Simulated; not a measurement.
EuSi (Cmcm): couplings from the magnetic force theorem

Geometry: a structure from the Materials Project; nothing is relaxed.

Settings: PBE, 6×6×7 k mesh, Fermi–Dirac smearing of 0.1 eV. PAW means the program on its default frozen-core files. Site moments are integrated in spheres about the atoms.

The run was typed so:

```yaml
crystal:
  lattice:
    - [2.3018191081, -5.5467029939, 0.0]
    - [2.3018191081, 5.5467029939, 0.0]
    - [0.0, 0.0, 3.94654927]
  atoms:
    - { symbol: Eu, position: [0.14181147, 0.85818853, 0.75], spin: 6.7 }
    - { symbol: Eu, position: [0.85818853, 0.14181147, 0.25], spin: -6.7 }
    - { symbol: Si, position: [0.43492788, 0.56507212, 0.75] }
    - { symbol: Si, position: [0.56507212, 0.43492788, 0.25] }
magnetization:
  spin_polarized: true
kpoints:
  mp_grid: { grid: [6, 6, 7] }
scf:
  occupations: { method: fermi_dirac, width: 0.1 }
  lower_state_search: "off"
hamiltonian:
  xc: pbe
  pseudopotentials: { kind: paw }
output:
  eigenvalues: false
  eigenstates:
    nscf_kmesh: { grid: [6, 6, 7] }
    top_band: c68
    exchange_couplings: { magnetic: [{ species: Eu }] }
  write_density: true
  write_potential: true
  elf: true
  volumetric_format: npy
```

Command: `dft run input.yaml --threads 2 --pin off --max-ram 6144MiB --backend cpu --events-out ev --progress --plain --runs-dir out`

Site moments (μB): Eu1 6.69, Eu2 -6.69, Si3 0.01, Si4 -0.01. Cell moment 0.00 μB.

Couplings come from the force theorem (directions of the magnetic atoms constrained, all else relaxed) on a 6×6×7 mesh, with E = −Σ J e_i·e_j over ordered pairs of unit vectors, so positive J favours parallel moments.

```json
{"pair": "Eu1–Eu at 3.71 Å", "count": "2", "J PAW (meV)": "+1.89"}
{"pair": "Eu1–Eu at 3.87 Å", "count": "4", "J PAW (meV)": "+5.28"}
{"pair": "Eu1–Eu at 3.95 Å", "count": "2", "J PAW (meV)": "+3.70"}
{"pair": "Eu1–Eu at 4.60 Å", "count": "2", "J PAW (meV)": "+1.99"}
{"pair": "Eu1–Eu at 5.91 Å", "count": "4", "J PAW (meV)": "+0.15"}
{"pair": "Eu1–Eu at 6.01 Å", "count": "4", "J PAW (meV)": "+0.79"}
{"pair": "Eu1–Eu at 6.06 Å", "count": "4", "J PAW (meV)": "+0.51"}
{"pair": "Eu1–Eu at 6.70 Å", "count": "2", "J PAW (meV)": "+1.07"}
{"pair": "Eu1–Eu at 6.79 Å", "count": "4", "J PAW (meV)": "+0.32"}
{"pair": "Eu1–Eu at 7.19 Å", "count": "8", "J PAW (meV)": "+0.25"}
{"pair": "Eu1–Eu at 7.57 Å", "count": "4", "J PAW (meV)": "-0.19"}
{"pair": "Eu1–Eu at 7.89 Å", "count": "2", "J PAW (meV)": "+0.24"}
{"pair": "Eu1–Eu at 8.13 Å", "count": "4", "J PAW (meV)": "+0.07"}
{"pair": "Eu1–Eu at 8.19 Å", "count": "2", "J PAW (meV)": "+0.62"}
{"pair": "Eu1–Eu at 8.86 Å", "count": "4", "J PAW (meV)": "-0.01"}
{"pair": "Eu1–Eu at 9.14 Å", "count": "4", "J PAW (meV)": "+0.03"}
```

The program reports that this state isn't the lowest of its own couplings. The gain of the softest rotation is smaller than what its band sum leaves out of a whole turn, though, so more bands could change its sign.

The couplings come from one mesh, and their convergence in k wasn't tested.

Without U a semilocal functional puts the f levels too near the Fermi level, which can change moments and the order of magnetic states; site and cell moments are spin moments. The runs typed with the search for lower states off end where their start leads. Spin–orbit coupling is left out although heavy atoms are present. With open f shells a run can end in a state that isn't the lowest. None of this fixes the real material's magnetic order: only patterns that fit the cell were computed, without spin fluctuations and on one mesh and smearing, with a functional that can overstate moments.

Run time: the run behind this (4 atoms in its input) took 7.8 min on 2 threads of Arm Neoverse V2, with a peak memory of 2.5 GiB. The host was shared with other jobs. The program was a development build.
